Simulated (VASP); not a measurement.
# LaCuSb2 (P4/nmm) in VASP: single point with PBEsol

Aim: the single point of LaCuSb2 with PBEsol.

All numbers are computed with VASP 6.6.1; they aren't measurements. Logs are shortened: lines on timing, memory, paths and dates and some standing lists are left out, and cuts for length are marked.

### Step 1. The structure

The structure is tetragonal, space group P4/nmm (No. 129). Conventional cell: a = 4.397 Å, b = 4.397 Å, c = 10.379 Å, α = 90.00°, β = 90.00°, γ = 90.00°. La (site symmetry 4mm) has 8 Sb at 3.30 to 3.40 Å and 4 Cu at 3.41 Å as nearest neighbours. Cu (site symmetry -4m2) is surrounded by 4 Sb at 2.65 Å. Around Sb (site symmetry -4m2) lie 4 Sb at 3.11 Å and 4 La at 3.40 Å. Sb (site symmetry 4mm) has 4 Cu at 2.65 Å as nearest neighbours.

The cell is a database's computed one.

### Step 2. Single point, PBEsol

The input, INCAR:

```
PREC     = Accurate       # precision mode
ENCUT    = 520            # plane-wave cutoff, eV
EDIFF    = 1E-7           # SCF threshold, eV
ISMEAR   = -1             # smearing method
SIGMA    = 0.1            # smearing width, eV
LREAL    = F              # projectors in reciprocal space
LASPH    = T              # aspherical terms in the spheres
NELM     = 100            # most SCF steps
ALGO     = Fast           # electronic algorithm
ISIF     = 2              # what is computed and relaxed
LWAVE    = F              # write WAVECAR
LCHARG   = F              # write CHGCAR
GGA      = PS             # functional
NBANDS   = 42             # bands
```

The input, KPOINTS:

```
Automatic mesh
0
Gamma
  7 7 3
```

The input, POSCAR:

```
LaCuSb2
1.0
    4.3965481000      0.0000000000      0.0000000000
    0.0000000000      4.3965481000      0.0000000000
    0.0000000000      0.0000000000     10.3794863900
La Cu Sb
2 2 4
Direct
    0.0000000000      0.5000000000      0.7507142702
    0.5000000000      0.0000000000      0.2492857298
    0.5000000000      0.5000000000      0.5000000005
    0.0000000000      0.0000000000      0.5000000005
    0.5000000000      0.5000000000      0.0000000000
    0.0000000000      0.0000000000      0.0000000000
    0.0000000000      0.5000000000      0.3566430198
    0.5000000000      0.0000000000      0.6433569802
```

Potentials or basis: VASP PAW PBE potentials, release 64 (La, Cu, Sb).

Launch:

```console
$ cat potpaw_PBE.64/La/POTCAR potpaw_PBE.64/Cu/POTCAR potpaw_PBE.64/Sb/POTCAR > POTCAR
$ mpirun -np 1 vasp_std > vasp.out
```

OUTCAR:

```text
PREC = Accurate
   ENCUT = 520
   EDIFF = 1E-7
   ISMEAR = -1
   LREAL = F
   LASPH = T
   NELM = 100
   ISIF = 2
   GGA = PS

 ion  position               nearest neighbor table
   1  0.000  0.500  0.751-   8 3.30   8 3.30   8 3.30   8 3.30   6 3.40   5 3.40   5 3.40   6 3.40

   2  0.500  0.000  0.249-   7 3.30   7 3.30   7 3.30   7 3.30   6 3.40   6 3.40   5 3.40   5 3.40

   3  0.500  0.500  0.500-   8 2.65   8 2.65   7 2.65   7 2.65
   4  0.000  0.000  0.500-   8 2.65   8 2.65   7 2.65   7 2.65
   5  0.500  0.500  0.000-   6 3.11   6 3.11   6 3.11   6 3.11   2 3.40   1 3.40   1 3.40   2 3.40

   6  0.000  0.000  0.000-   5 3.11   5 3.11   5 3.11   5 3.11   2 3.40   2 3.40   1 3.40   1 3.40

   7  0.000  0.500  0.357-   3 2.65   4 2.65   4 2.65   3 2.65   2 3.30   2 3.30   2 3.30   2 3.30

   8  0.500  0.000  0.643-   3 2.65   4 2.65   3 2.65   4 2.65   1 3.30   1 3.30   1 3.30   1 3.30

  LATTYP: Found a simple tetragonal cell.
 ALAT       =     4.3965481000
 C/A-ratio  =     2.3608263014

  Lattice vectors:

 A1 = (   4.3965481000,   0.0000000000,   0.0000000000)
 A2 = (   0.0000000000,   4.3965481000,   0.0000000000)
 A3 = (   0.0000000000,   0.0000000000,  10.3794863900)

Analysis of symmetry for initial positions (statically):
=====================================================================
 Subroutine PRICEL returns:
 Original cell was already a primitive cell.

 Routine SETGRP: Setting up the symmetry group for a
 simple tetragonal supercell.

 Subroutine GETGRP returns: Found 16 space group operations
 (whereof  8 operations were pure point group operations)
 out of a pool of 16 trial point group operations.

The static configuration has the point symmetry D_2d.
 The point group associated with its full space group is D_4h.

Analysis of symmetry for dynamics (positions and initial velocities):
=====================================================================
 Subroutine PRICEL returns:
 Original cell was already a primitive cell.

 Routine SETGRP: Setting up the symmetry group for a
 simple tetragonal supercell.

 Subroutine GETGRP returns: Found 16 space group operations
 (whereof  8 operations were pure point group operations)
 out of a pool of 16 trial point group operations.

The dynamic configuration has the point symmetry D_2d.
 The point group associated with its full space group is D_4h.

 Subroutine INISYM returns: Found 16 space group operations
 (whereof  8 operations are pure point group operations),
 and found     1 'primitive' translations

----------------------------------------------------------------------------------------

                                     Primitive cell

  volume of cell :     200.6317

  direct lattice vectors                    reciprocal lattice vectors
     4.396548100  0.000000000  0.000000000     0.227451168  0.000000000  0.000000000
     0.000000000  4.396548100  0.000000000     0.000000000  0.227451168  0.000000000
     0.000000000  0.000000000 10.379486390     0.000000000  0.000000000  0.096343881

  length of vectors
     4.396548100  4.396548100 10.379486390     0.227451168  0.227451168  0.096343881

  position of ions in fractional coordinates (direct lattice)
     0.000000000  0.500000000  0.750714270
     0.500000000  0.000000000  0.249285730
     0.500000000  0.500000000  0.500000001
     0.000000000  0.000000000  0.500000001
     0.500000000  0.500000000  0.000000000
     0.000000000  0.000000000  0.000000000
     0.000000000  0.500000000  0.356643020
     0.500000000  0.000000000  0.643356980

  ion indices of the primitive-cell ions
   primitive index   ion index
                 1           1
                 2           2
                 3           3
                 4           4
                 5           5
                 6           6
                 7           7
                 8           8

----------------------------------------------------------------------------------------

 KPOINTS: Automatic mesh

Automatic generation of k-mesh.
 Grid dimensions read from file:
 generate k-points for:    7    7    3

 Generating k-lattice:

  Cartesian coordinates                     Fractional coordinates (reciprocal lattice)
     0.032493024  0.000000000  0.000000000     0.142857143  0.000000000  0.000000000
     0.000000000  0.032493024  0.000000000     0.000000000  0.142857143  0.000000000
     0.000000000  0.000000000  0.032114627     0.000000000  0.000000000  0.333333333

  Length of vectors
     0.032493024  0.032493024  0.032114627

  Shift w.r.t. Gamma in fractional coordinates (k-lattice)
     0.000000000  0.000000000  0.000000000

 Subroutine IBZKPT returns following result:
 ===========================================

 Found     20 irreducible k-points:

 Following reciprocal coordinates:
            Coordinates               Weight
  0.000000  0.000000  0.000000      1.000000
  0.142857  0.000000  0.000000      4.000000
  0.285714  0.000000  0.000000      4.000000
  0.428571  0.000000  0.000000      4.000000
  0.142857  0.142857  0.000000      4.000000
  0.285714  0.142857  0.000000      8.000000
[... 12 lines left out ...]
  0.428571  0.285714  0.333333     16.000000
  0.428571  0.428571  0.333333      8.000000
   k-points           NKPTS =     20   k-points in BZ     NKDIM =     20   number of bands    NBANDS=     42
   number of dos      NEDOS =    301   number of ions     NIONS =      8
   total plane-waves  NPLWV = 103680
   dimension x,y,z NGX =    36 NGY =   36 NGZ =   80
   dimension x,y,z NGXF=    72 NGYF=   72 NGZF=  160
   ions per type =               2   2   4
   NGX,Y,Z   is equivalent  to a cutoff of  13.61, 13.61, 12.81 a.u.
   NGXF,Y,Z  is equivalent  to a cutoff of  27.23, 27.23, 25.63 a.u.
 SYSTEM =  unknown system
   PREC   = accura    normal or accurate (medium, high low for compatibility)
   ISTART =      0    job   : 0-new  1-cont  2-samecut
   ICHARG =      2    charge: 1-file 2-atom 10-const
   ISPIN  =      1    spin polarized calculation?
   LNONCOLLINEAR =      F non collinear calculations
   LSORBIT =      F    spin-orbit coupling
   LASPH  =      T    aspherical Exc in radial PAW
   ENCUT  =  520.0 eV  38.22 Ry    6.18 a.u.   8.17  8.17 19.30*2*pi/ulx,y,z
   NELM   =    100;   NELMIN=  2; NELMDL= -5     # of ELM steps
   EDIFF  = 0.1E-06   stopping-criterion for ELM
   LREAL  =      F    real-space projection
   EDIFFG = 0.1E-05   stopping-criterion for IOM
   NSW    =      0    number of steps for IOM
   IBRION =     -1    ionic relax: 0-MD 1-quasi-New 2-CG
   NFREE  =      0    steps in history (QN), initial steepest desc. (CG)
   ISIF   =      2    stress and relaxation
   ISYM   =      2    0-nonsym 1-usesym 2-fastsym
   POTIM  = 0.5000    time-step for ionic-motion
   TEBEG  =    0.0;   TEEND  =   0.0 temperature during run
   PSTRESS=    0.0 pullay stress
   NELECT =      64.0000    total number of electrons
   NUPDOWN=      -1.0000    fix difference up-down
   EMIN   =  10.00;   EMAX   =-10.00  energy-range for DOS
   EFERMI =   0.00;   METHOD = LEGACY
   ISMEAR =    -1;   SIGMA  =   0.10  broadening in eV -4-tet -1-fermi 0-gaus
   EFERMI_NEDOS =   21; number of points for ismear=-14 and -15
   IALGO  =     68    algorithm
   IMIX   =      4    mixing-type and parameters
     AMIX     =   0.40;   BMIX     =  1.00
     AMIX_MAG =   1.60;   BMIX_MAG =  1.00
  volume/ion in A,a.u.               =      25.08       169.24
  Fermi-wavevector in a.u.,A,eV,Ry     =   1.118583  2.113816 17.023997  1.251229
  Thomas-Fermi vector in A             =   2.255216
   LORBIT       =      0    0 simple, 1 ext, 2 COOP (PROOUT), +10 PAW based schemes
   GGA     = PS    functional components
   LHFCALC =     F    Hartree Fock is set to
   AEXX    =    0.0000 exact exchange contribution
   IVDW    =     0    specifies the selected vdW correction
   LEPSILON=     F    determine dielectric tensor
   LRPA    =     F    only Hartree local field effects (RPA)
 non-spin polarized calculation
 RMM-DIIS sequential band-by-band and
  energy-cutoff  :      520.00
  volume of cell :      200.63
 maximum number of plane-waves:      5433
 NGX is ok and might be reduce to    36
   NGX = 17   NGY = 17   NGZ = 39

 number of electron      64.0000017 magnetization

 Free energy of the ion-electron system (eV)
  ---------------------------------------------------
  ext. energy  EPLUGINS =         0.00000000
  ---------------------------------------------------
  free energy    TOTEN  =       -43.57623244 eV

  energy without entropy =      -43.49699261  energy(sigma->0) =      -43.53661252

 E-fermi :   7.9896     XC(G=0): -10.4342

 val. band max:        7.9824342174   @ k =   0.1429   0.0000   0.0000
 cond. band min:       8.0228602704   @ k =   0.2857   0.0000   0.0000
 fundamental gap:      0.0404260530
 Fermi energy:         7.9895837068

 k-point     1 :       0.0000    0.0000    0.0000
  band No.  band energies     occupation
      1     -24.6183      2.00000
      2     -24.6173      2.00000
      3      -8.5522      2.00000
      4      -8.4411      2.00000
      5      -8.2990      2.00000
      6      -8.2990      2.00000
[... 34 lines left out ...]
     41      10.1441      0.00000
     42      10.3170      0.00000

 k-point     2 :       0.1429    0.0000    0.0000
  band No.  band energies     occupation
      1     -24.6161      2.00000
      2     -24.6152      2.00000
      3      -8.5348      2.00000
      4      -8.4363      2.00000
      5      -8.3535      2.00000
      6      -8.3510      2.00000
[... 34 lines left out ...]
     41      10.1604      0.00000
     42      10.1977      0.00000

 k-point     3 :       0.2857    0.0000    0.0000
  band No.  band energies     occupation
      1     -24.6112      2.00000
      2     -24.6106      2.00000
      3      -8.4940      2.00000
      4      -8.4786      2.00000
      5      -8.4740      2.00000
      6      -8.4213      2.00000
[... 717 lines left out ...]
      4      -8.5226      2.00000
      5      -8.4168      2.00000
      6      -8.4129      2.00000
[... 34 lines left out ...]
     41      10.2107      0.00000
     42      10.2290      0.00000

 k-point    20 :       0.4286    0.4286    0.3333
  band No.  band energies     occupation
      1     -24.5968      2.00000
      2     -24.5968      2.00000
      3      -8.5027      2.00000
      4      -8.4972      2.00000
      5      -8.4914      2.00000
      6      -8.4854      2.00000
[... 34 lines left out ...]
     41      10.2072      0.00000
     42      10.2285      0.00000

------------------------ aborting loop because EDIFF is reached ----------------------------------------

  FORCE on cell =-STRESS in cart. coord.  units (eV):
  Direction    XX          YY          ZZ          XY          YZ          ZX
  --------------------------------------------------------------------------------------
  -------------------------------------------------------------------------------------
  Total       -3.3309024     -3.3309024     -3.4840235      0.0000000      0.0000000      0.0000000
  in kB      -26.5994692    -26.5994692    -27.8222429      0.0000000      0.0000000      0.0000000
  external PRESSURE =     -27.0070605 kB  Pullay stress =       0.0000000 kB

 VOLUME and BASIS-vectors are now :
 -----------------------------------------------------------------------------
  energy-cutoff  :      520.00
  volume of cell :      200.63
      direct lattice vectors                 reciprocal lattice vectors
     4.396548100  0.000000000  0.000000000     0.227451168  0.000000000  0.000000000
     0.000000000  4.396548100  0.000000000     0.000000000  0.227451168  0.000000000
     0.000000000  0.000000000 10.379486390     0.000000000  0.000000000  0.096343881

 POSITION                                       TOTAL-FORCE (eV/Angst)
 -----------------------------------------------------------------------------------
      0.00000      2.19827      7.79203        -0.000000      0.000000     -0.137064
      2.19827      0.00000      2.58746         0.000000      0.000000      0.137064
      2.19827      2.19827      5.18974        -0.000000      0.000000      0.000000
      0.00000      0.00000      5.18974         0.000000      0.000000      0.000000
      2.19827      2.19827      0.00000         0.000000     -0.000000      0.000000
      0.00000      0.00000      0.00000        -0.000000      0.000000      0.000000
      0.00000      2.19827      3.70177         0.000000      0.000000     -0.122109
      2.19827      0.00000      6.67772         0.000000      0.000000      0.122109
 -----------------------------------------------------------------------------------
    total drift:                                0.000000      0.000000     -0.000004

  FREE ENERGIE OF THE ION-ELECTRON SYSTEM (eV)
  ---------------------------------------------------
  free  energy   TOTEN  =       -43.5762324378 eV

  energy  without entropy=      -43.4969926055  energy(sigma->0) =      -43.53661252
```

It took 30 min on 1 thread of Intel Xeon Platinum 8259CL at 2.50GHz (Skylake/Cascade Lake), shared host; peak memory 0.43 GiB.

Results:

| Item | Value |
| --- | --- |
| Free energy | -43.5762 eV |
| Pressure | -2.7 GPa |
| Largest force | 0.137 eV/Å |
| Band gap on the k mesh | none (metal or under the smearing width) |

Forces in eV/Å, atoms in the order of the input:
```
La   0.000  0.000 -0.137
La   0.000  0.000  0.137
Cu   0.000  0.000  0.000
Cu   0.000  0.000  0.000
Sb   0.000  0.000  0.000
Sb   0.000  0.000  0.000
Sb   0.000  0.000 -0.122
Sb   0.000  0.000  0.122
```

Levels at points of the mesh, in eV from the Fermi level:
| k point | band 29 | band 30 | band 31 | band 32 | band 33 | band 34 | band 35 | band 36 |
| --- | --- | --- | --- | --- | --- | --- | --- | --- |
| (0.00, 0.00, 0.00) | -1.22 | -0.27 | -0.24 | 0.37 | 0.37 | 1.29 | 1.89 | 1.92 |

Caveat: the PAW data sets were made with another functional, which shifts forces and pressure a little.
